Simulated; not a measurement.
# Al2Ru: the cost of one run

Computed with an electronic-structure code (DFT PBE, scalar-relativistic, plane waves, PAW, unless a step's input says otherwise).

2 further runs of the same task are left out: 2 set aside as unsound or not needed.

## (1) Starting point

It takes space group I4/mmm (No. 139, tetragonal). The conventional cell has a = 3.150 Å, b = 3.150 Å, c = 8.474 Å, α = 90.00°, β = 90.00°, γ = 90.00°. Al (site symmetry 4mm) has 5 Ru at 2.60 to 2.89 Å and 5 Al at 2.70 to 2.71 Å as nearest neighbours. Ru (site symmetry 4/mmm) is surrounded by 10 Al at 2.60 to 2.89 Å.

Coordinates:

```cif
data_structure
_symmetry_space_group_name_H-M 'I4/mmm'
_symmetry_Int_Tables_number 139
_cell_length_a 3.1497
_cell_length_b 3.1497
_cell_length_c 8.4745
_cell_angle_alpha 90.000
_cell_angle_beta 90.000
_cell_angle_gamma 90.000
_cell_volume 84.07
loop_
_atom_site_label
_atom_site_type_symbol
_atom_site_symmetry_multiplicity
_atom_site_Wyckoff_symbol
_atom_site_fract_x
_atom_site_fract_y
_atom_site_fract_z
_atom_site_occupancy
Al1 Al 4 e 0.50000 0.50000 0.15936 1
Ru1 Ru 2 a 0.00000 0.00000 0.00000 1
```

It goes back to an entry of the Materials Project, which need not be the stable form.

It is the result of an earlier relaxation at this level (volume 14.01 Å³/atom; gap on the mesh: none (metal)).

## (2) The bulk in the cell of the plane

input.yaml

```yaml
crystal:
  lattice:
    - [3.1497134217, 0.0, 0.0]
    - [-1.5748567108, 4.5204365555, 0.0]
    - [0.0, 1.0973159911, 2.9523875515]
  atoms:
    - { symbol: Al, position: [0.3406423932, 0.6812847865, 0.6593576068] }
    - { symbol: Al, position: [0.6593576068, 0.3187152135, 0.3406423932] }
    - { symbol: Ru, position: [0.0, 0.0, 0.0] }
basis:
  ecutwfc: 420
kpoints:
  mp_grid: { grid: [12, 8, 12] }
hamiltonian:
  xc: pbe
scf:
  occupations: { method: gaussian, width: 0.1 }
output:
  forces: true
  stress: true
  eigenvalues: true
  write_density: true
  write_potential: true
  elf: true
  volumetric_format: npy
```

On the command line:

```console
> dft run input.yaml --threads 1 --pin off --max-ram 3072MiB --backend cpu --events-out ev --progress --plain --runs-dir out
```

Q: Estimate wall time and peak memory on 1 thread of an x86-64 CPU, shared host.

About 7.1 s, with a peak of 0.62 GiB.
